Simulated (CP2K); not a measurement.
The system is BaO.

```
Ba O
1.0
     3.88909    0.00000    0.00000
     1.94454    3.36805    0.00000
     1.94454    1.12268    3.17543
Ba O
1 1
Direct
  0.00000 0.00000 0.00000
  0.50000 0.50000 0.50000
```

Base run:

| Property | Result |
| --- | --- |
| Program | CP2K 2026.2 |
| Functional | PBE |
| Potentials or basis | GTH_POTENTIALS Ba GTH-PBE-q10, O GTH-PBE-q6; DZVP-MOLOPT-SR-GTH basis |
| Density cutoff | 8163 eV |
| k mesh | 8 × 8 × 8 |
| Occupations | fermi-dirac, width 0.05 eV |
| Spin | no spin polarisation |

Its results: band gap on the k mesh 2.09 eV, direct; pressure 5.6 GPa.

Problem. The run is repeated on the same cell with these changes: functional from PBE to PBEsol. What comes out?

Solution. Band gap on the k mesh 2.01 eV, direct; pressure 2.6 GPa.

PBEsol binds more tightly than PBE, so the same cell stands under less pressure.

Caveats: spin-orbit coupling is left out, which moves the levels of the heavy elements; the basis of atomic orbitals isn't converged, which shifts pressures, moduli and gaps; the potentials were made for another functional, which shifts forces and pressure (some runs).

Wall-clock times with 2 atoms in the input: PBEsol band structure, 32 s; PBE band structure, 35 s. They ran on one thread of Arm Neoverse V2. Launch command: `OMP_NUM_THREADS=1 cp2k.psmp -i bao_bands.inp -o bao_bands.out`. This isn't a like-for-like benchmark. The hosts were shared with other jobs.
